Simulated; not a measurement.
# CuO (Tenorite) (P1) in the unnamed code: convergence with k mesh

Aim: find how far k mesh must go before the results for CuO (Tenorite) settle, at r2SCAN. This setting moves, with any that are tied to it; all else stays.

Program: the unnamed code. These are calculated values, not measurements. Logs are shortened: lines on timing, memory, paths and dates and some standing lists are left out, and cuts for length are marked.

### 1 The cell of the first run

The typed cell holds 4 atoms: a = 2.900 Å, b = 2.900 Å, c = 5.129 Å, α = 97.69°, β = 97.69°, γ = 72.31°.

The cell isn't the ideal one: atoms moved at random, drawn with an rms of 0.05 Å.

### 2 With k mesh 3 × 3 × 2

File input.yaml:

```yaml
crystal:
  lattice:
    - [2.34185, -1.7113, 0.0]
    - [2.34185, 1.7113, 0.0]
    - [-0.8500274268, 0.0, 5.0578693947]
  atoms:
    - { symbol: Cu, position: [0.506306, -0.008913, 0.500046] }
    - { symbol: Cu, position: [-0.00305, 0.511865, 0.007766] }
    - { symbol: O, position: [0.412581, 0.582175, 0.754304] }
    - { symbol: O, position: [0.579359, 0.409346, 0.251624] }
hamiltonian:
  xc: r2scan
  pseudopotentials: { kind: paw, source: jth }
kpoints:
  mp_grid: { grid: [3, 3, 2] }
scf:
  occupations: { method: methfessel_paxton, width: 0.1 }
output:
  forces: true
  stress: true
  eigenvalues: true
```

Potentials or basis: JTH PAW.

Started as:

```sh
> dft run input.yaml --threads 2 --pin off --max-ram 5632MiB --backend cpu --events-out ev --progress --plain --runs-dir out
```

Run time: 18 s. Hardware: 2 threads of Intel Xeon at 2.50GHz (Skylake/Cascade Lake), shared host; peak memory 0.68 GiB.

Results:

```yaml
Free_energy: -14395.7199 eV
Pressure: -0.5 GPa
Largest_force: 0.557 eV/Å
Band_gap_on_the_k_mesh: none (metal or under the smearing width)
```

### 3 With k mesh 4 × 4 × 2

input.yaml, as its differences from that of step 2:

```diff
@@ -14,3 +14,3 @@
 kpoints:
-  mp_grid: { grid: [3, 3, 2] }
+  mp_grid: { grid: [4, 4, 2] }
 scf:
```

Potentials or basis: JTH PAW.

Started as:

```sh
> dft run input.yaml --threads 2 --pin off --max-ram 5632MiB --backend cpu --events-out ev --progress --plain --runs-dir out
```

Run time: 26 s. Hardware: 2 threads of Intel Xeon at 2.50GHz (Skylake/Cascade Lake), shared host; peak memory 0.7 GiB.

Results:

| Quantity | Value |
| --- | --- |
| Free energy | -14395.6929 eV |
| Pressure | -0.6 GPa |
| Largest force | 0.439 eV/Å |
| Band gap on the k mesh | none (metal or under the smearing width) |

### 4 With k mesh 5 × 5 × 3

input.yaml, as its differences from that of step 3:

```diff
@@ -14,3 +14,3 @@
 kpoints:
-  mp_grid: { grid: [4, 4, 2] }
+  mp_grid: { grid: [5, 5, 3] }
 scf:
```

Started as:

```sh
> dft run input.yaml --threads 2 --pin off --max-ram 5632MiB --backend cpu --events-out ev --progress --plain --runs-dir out
```

Wall time 40 s (2 threads of Intel Xeon at 2.50GHz (Skylake/Cascade Lake), shared host); peak memory 0.75 GiB.

Results:

```
Free energy            : -14395.6504 eV
Pressure               : -0.4 GPa
Largest force          : 0.443 eV/Å
Band gap on the k mesh : none (metal or under the smearing width)
```

### 5 With k mesh 6 × 6 × 3

input.yaml, as its differences from that of step 4:

```diff
@@ -14,3 +14,3 @@
 kpoints:
-  mp_grid: { grid: [5, 5, 3] }
+  mp_grid: { grid: [6, 6, 3] }
 scf:
```

Started as:

```sh
> dft run input.yaml --threads 2 --pin off --max-ram 5632MiB --backend cpu --events-out ev --progress --plain --runs-dir out
```

Run time: 57 s. Hardware: 2 threads of Intel Xeon at 2.50GHz (Skylake/Cascade Lake), shared host; peak memory 0.8 GiB.

Results:

```
Free energy            : -14395.6389 eV
Pressure               : -0.3 GPa
Largest force          : 0.425 eV/Å
Band gap on the k mesh : none (metal or under the smearing width)
```

### 6 With k mesh 7 × 7 × 4

input.yaml, as its differences from that of step 5:

```diff
@@ -14,3 +14,3 @@
 kpoints:
-  mp_grid: { grid: [6, 6, 3] }
+  mp_grid: { grid: [7, 7, 4] }
 scf:
```

Potentials or basis: JTH PAW.

Started as:

```sh
> dft run input.yaml --threads 2 --pin off --max-ram 5632MiB --backend cpu --events-out ev --progress --plain --runs-dir out
```

Run time: 93 s. Hardware: 2 threads of Intel Xeon at 2.50GHz (Skylake/Cascade Lake), shared host; peak memory 0.97 GiB.

It converged, with:

```
Free energy            : -14395.6555 eV
Pressure               : -0.3 GPa
Largest force          : 0.441 eV/Å
Band gap on the k mesh : none (metal or under the smearing width)
```

### 7 With k mesh 9 × 9 × 5

input.yaml, as its differences from that of step 6:

```diff
@@ -14,3 +14,3 @@
 kpoints:
-  mp_grid: { grid: [7, 7, 4] }
+  mp_grid: { grid: [9, 9, 5] }
 scf:
```

Started as:

```sh
> dft run input.yaml --threads 2 --pin off --max-ram 5632MiB --backend cpu --events-out ev --progress --plain --runs-dir out
```

Run time: 2.9 min. Hardware: 2 threads of Intel Xeon at 2.50GHz (Skylake/Cascade Lake), shared host; peak memory 1.4 GiB.

It converged, with:

```
Free energy            : -14395.6570 eV
Pressure               : -0.4 GPa
Largest force          : 0.443 eV/Å
Band gap on the k mesh : none (metal or under the smearing width)
```

### 8 With k mesh 11 × 11 × 6

input.yaml, as its differences from that of step 7:

```diff
@@ -14,3 +14,3 @@
 kpoints:
-  mp_grid: { grid: [9, 9, 5] }
+  mp_grid: { grid: [11, 11, 6] }
 scf:
```

Started as:

```sh
> dft run input.yaml --threads 2 --pin off --max-ram 5632MiB --backend cpu --events-out ev --progress --plain --runs-dir out
```

It took 5 min on 2 threads of Intel Xeon at 2.50GHz (Skylake/Cascade Lake), shared host; peak memory 2 GiB.

Results (log left out):

- Free energy: -14395.6562 eV
- Pressure: -0.4 GPa
- Largest force: 0.442 eV/Å
- Band gap on the k mesh: none (metal or under the smearing width)

### 9 With k mesh 13 × 13 × 7

input.yaml, as its differences from that of step 8:

```diff
@@ -14,3 +14,3 @@
 kpoints:
-  mp_grid: { grid: [11, 11, 6] }
+  mp_grid: { grid: [13, 13, 7] }
 scf:
```

Potentials or basis: JTH PAW.

Started as:

```sh
> dft run input.yaml --threads 2 --pin off --max-ram 5632MiB --backend cpu --events-out ev --progress --plain --runs-dir out
```

It took 7.9 min on 2 threads of Intel Xeon at 2.50GHz (Skylake/Cascade Lake), shared host; peak memory 2.9 GiB.

It converged, with:

```yaml
Free_energy: -14395.6578 eV
Pressure: -0.4 GPa
Largest_force: 0.442 eV/Å
Band_gap_on_the_k_mesh: none (metal or under the smearing width)
```

### 10 With k mesh 16 × 16 × 9

input.yaml, as its differences from that of step 9:

```diff
@@ -14,3 +14,3 @@
 kpoints:
-  mp_grid: { grid: [13, 13, 7] }
+  mp_grid: { grid: [16, 16, 9] }
 scf:
```

Potentials or basis: JTH PAW.

Started as:

```sh
> dft run input.yaml --threads 2 --pin off --max-ram 5632MiB --backend cpu --events-out ev --progress --plain --runs-dir out
```

What it wrote:

```text
Warning: the checks of this Cu dataset prove no rule for summing its radial tables, as where they were carried onto another mesh than they were made on, and Gregory's rule is taken, under which a leading mesh point left out moves its sums only by what lay on the interval it spanned. That does not make them correct, and they differ from Quantum ESPRESSO's on this file; a re-export a fraction of a mesh step off can move them. hamiltonian.pseudopotentials.radial_quadrature: simpson_from_first_knot sums it by `pw.x`'s rule; on a PAW file no value gives `pw.x`'s numbers. What more to know: hamiltonian.pseudopotentials.radial_quadrature, in the input reference
Warning: the checks of this O dataset prove no rule for summing its radial tables, as where they were carried onto another mesh than they were made on, and Gregory's rule is taken, under which a leading mesh point left out moves its sums only by what lay on the interval it spanned. That does not make them correct, and they differ from Quantum ESPRESSO's on this file; a re-export a fraction of a mesh step off can move them. hamiltonian.pseudopotentials.radial_quadrature: simpson_from_first_knot sums it by `pw.x`'s rule; on a PAW file no value gives `pw.x`'s numbers. What more to know: hamiltonian.pseudopotentials.radial_quadrature, in the input reference
Warning: RAYON_NUM_THREADS=2 ignored (pool sized by the plan → 2); use --threads N
Engine: dft, x86_64-unknown-linux-gnu
Pseudopotentials: kind: paw
Pseudopotential: Cu, paw, valence charge 19, recommended cutoff 1350 eV (normal), Cu.paw
Pseudopotential: O, paw, valence charge 6, recommended cutoff 1380 eV (normal), O.paw
Functional definition: r2SCAN
  parameter k0 = 0.174
  parameter k1 = 0.065
  parameter a1 = 4.9479
  exchange = r2scan_x(k0 = k0, k1 = k1, a1 = a1)
  correlation = r2scan_c
Crystal: 4 atoms, lattice volume = 40.540 Å³
Basis set: ecut = 1380 eV, 4719 PW (Γ), exchange–correlation on 144×144×256 points (64 copies of the dense FFT grid, shifted against one another)
Bands: 30, of which v1, the nominal top of the filled ones, is band 25 counted from 1 (24 counted from 0)
Symmetry: 1 space group operations
Space group: P1 (ITA 1), of the structure as read, at distance tolerance 3.4e-5 Å
k-points: 1154 of 2304 (time reversal used)
Non-local potential: Cu, projectors of the file, l = 0: 2, l = 1: 2, l = 2: 2
[... 37 lines left out ...]
  E_hartree    = 2842.363994
  E_xc         = -296.348354
  E_vxc        = -432.578796  (∫ρ·V_xc dr)
  E_paw        = -2235.523298  (= ΣΔE_a)
  E_vpaw       = 1829.260258  (= ΣTr[D̂ρ^β])
  E_aug_tail   = 0.000078  (compensation charges beyond the density's cutoff)
  E_vtau       = 30.006549  (kinetic-family band-sum trace: ∫τ·v_τ [+ j·A + Jᵃ·Aᵃ] dr)
  E_ewald      = -6765.056358
  E_core_change = -0.662523  (= ΣΔE_core)
  E_smearing   = -0.000367  (= −TS)
  E_closure    = 0.000000  (closes the sum)
  Σ components = -14395.656930   (vs F -14395.656930, Δ=0.00e0)
--- Forces (eV/Å), atoms counted from 1 ---
  atom   1  Cu    -0.04244970     0.14912051     0.41390644
  atom   2  Cu    -0.19141547     0.01271480    -0.36438514
  atom   3  O      0.09138225    -0.38587217    -0.10576465
  atom   4  O      0.14248413     0.22404487     0.05625446
  max |Σ_I F_I| component: 1.11e-5 eV/Å
--- Stress (GPa, compression-positive) ---
       -0.535999      -0.158859      -1.086870
       -0.158855       0.998836      -0.491132
       -1.086869      -0.491126      -1.589960
  P = ⅓ Tr σ = -0.3757 GPa (-3.757 kbar)
--- Band table (eV; the first three rows and the last of 1154) ---
  k-point 0: bands = ["-102.6900", "-102.6566", "-58.6718", "-58.6474", "-58.6315", "-58.6086", "-58.2390", "-58.2200", "-7.2822", "-5.9854", "5.4325", "8.0589", "8.4384", "10.3692", "10.4366", "10.5162", "10.6796", "10.7022", "10.9246", "11.0416", "11.3124", "11.4548", "11.5266", "11.9904", "14.0343", "14.8165", "15.8483", "20.3254", "22.5491", "27.8011"]
  k-point 1: bands = ["-102.6900", "-102.6566", "-58.6718", "-58.6473", "-58.6315", "-58.6086", "-58.2390", "-58.2200", "-7.2503", "-6.0307", "5.5507", "8.0853", "8.4503", "10.1326", "10.2477", "10.3219", "10.6835", "10.8337", "11.0270", "11.0891", "11.3617", "11.4846", "11.6068", "11.9572", "14.0260", "14.7669", "16.0293", "20.1112", "22.8485", "27.8140"]
  k-point 2: bands = ["-102.6900", "-102.6566", "-58.6718", "-58.6472", "-58.6315", "-58.6088", "-58.2390", "-58.2200", "-7.1574", "-6.1572", "5.8939", "8.1610", "8.4778", "9.5577", "9.9552", "9.9883", "10.7761", "10.9365", "11.1222", "11.1715", "11.3805", "11.5987", "11.8401", "11.8837", "13.9974", "14.6269", "16.5017", "19.6375", "23.5653", "27.8168"]
  k-point 1153: bands = ["-102.6887", "-102.6554", "-58.6845", "-58.6461", "-58.6449", "-58.6074", "-58.2471", "-58.2282", "-5.9923", "-5.7412", "6.8154", "7.1933", "7.9259", "7.9940", "8.4776", "8.7434", "10.8806", "11.0634", "11.3277", "11.3728", "11.9912", "12.0026", "12.3507", "12.4396", "13.2854", "13.6832", "19.1021", "19.7966", "23.1925", "23.6528"]
```

Wall time 16 min (2 threads of Intel Xeon at 2.50GHz (Skylake/Cascade Lake), shared host); peak memory 5.1 GiB.

What came out:

```
Free energy            : -14395.6569 eV
Pressure               : -0.4 GPa
Largest force          : 0.442 eV/Å
Band gap on the k mesh : none (metal or under the smearing width)
```

### 11 Result

```
     k mesh  energy less the tightest run, at zero smearing (meV/atom)  pressure (GPa)  largest force (eV/Å)  SCF cycles  CPU time (s)  peak memory (GiB)
  3 × 3 × 2                                                     -15.30           -0.52                 0.557          12            34               0.68
  4 × 4 × 2                                                      -9.03           -0.58                 0.439          12            50                0.7
  5 × 5 × 3                                                       1.72           -0.37                 0.443          11            77               0.75
  6 × 6 × 3                                                       4.45           -0.31                 0.425          12           110                0.8
  7 × 7 × 4                                                       0.48           -0.35                 0.441          11           180               0.97
  9 × 9 × 5                                                      -0.04           -0.39                 0.443          11           330                1.4
11 × 11 × 6                                                       0.21           -0.37                 0.442          11           590                  2
13 × 13 × 7                                                      -0.25           -0.39                 0.442          11           930                2.9
16 × 16 × 9                                                       0.00           -0.38                 0.442          11          1800                5.1
```

Against the tightest run, the energy stays within 1 meV/atom from 7 × 7 × 4 on; the pressure stays within 0.1 GPa from 5 × 5 × 3 on; the largest force stays within 0.005 eV/Å from 7 × 7 × 4 on. Meshes of other sizes hit other points, so gaps and Fermi surfaces needn't settle smoothly. The tightest run that finished is the yardstick and may itself not be fully converged.

Caveats: the run has no spin polarisation; semilocal functionals often make such compounds metallic where correlation or magnetic order opens a gap, which also shifts bond lengths.
